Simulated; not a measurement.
Clean, relaxed (100) surface of IrO2, space group P4_2/mnm (No. 136) (top face towards +c; atoms held fixed, by place in the list: 1, 2, 3, 4, 5, 6):

```
CELL_PARAMETERS angstrom
3.15357 0.00000 0.00000
0.00000 4.47149 0.00000
0.00000 0.00000 25.41729
ATOMIC_POSITIONS crystal
O 0.50000 0.19122 0.33442
Ir 0.00000 0.00000 0.36806
O 0.50000 0.80878 0.40170
O 0.00000 0.30878 0.42238
Ir 0.50000 0.50000 0.45602
O 0.00000 0.69122 0.48966
O 0.50000 0.19288 0.51119
Ir 0.00000 0.99772 0.54483
O 0.50000 0.78841 0.57545
O 0.00000 0.28763 0.60134
Ir 0.50000 0.49831 0.63339
O 0.00000 0.63776 0.67035
```

The calculation used DFT PBEsol, scalar-relativistic, plane waves, PAW. Plane waves to 420 eV, a k mesh through Γ of 9×7×1 on the computed 12-atom cell and Gaussian smearing (0.10 eV); no spin polarisation. A dipole correction removes the field between periodic images along c.

O (atom) is put at the hollow (Ir-Ir) at (0.50, 0.00), 1.0 Å under the top layer site, one adsorbate per 14.1 Å², and relaxed. The adsorption energy is E(slab + adsorbate) − E(slab) − E(free adsorbate, spin-polarised where open-shell). Heights count from the highest slab atom after relaxation. Bonded neighbours lie within 1.25 times the sum of covalent radii (1.35 for H) and, on that scale, within 12 % of the closest. With the adsorbate the cell is lengthened along c to keep the vacuum.

Q: How strongly does it bind, and where does its anchoring atom end?

A: -4.59 eV; at (0.50, 0.23), 1 bonded neighbour (Ir).

Q: How high does its anchoring atom sit over the highest slab atom, and what is the shortest contact with the surface?

A: 0.62 Å; O–Ir 1.73 Å.

Q: The clean face has a work function of 6.09 eV. How does the adsorbate change it?

A: By +0.99 eV.

Each end is the local minimum or symmetric point that its start leads to.

The adsorbed runs have no spin polarisation, so weakly bound open-shell ends lie too high.

Wall time of the runs, where recorded: PBEsol cell relaxation (6 atoms), 52 s on 2 threads; PBEsol single point, 2.3 min on 4 threads; PBEsol relaxation (3 runs, 12 to 13 atoms), 2.9 to 3 min each on 2 threads. They ran on various AMD EPYC, Arm Neoverse and Intel Xeon processors (where recorded). Launch command of the longest: `dft run input.yaml --threads 2 --pin off --max-ram 5120MiB --backend cpu --events-out ev --progress --plain --runs-dir out`. Each time covers all that its run computed. Some hosts were shared with other jobs. The program was a development build.
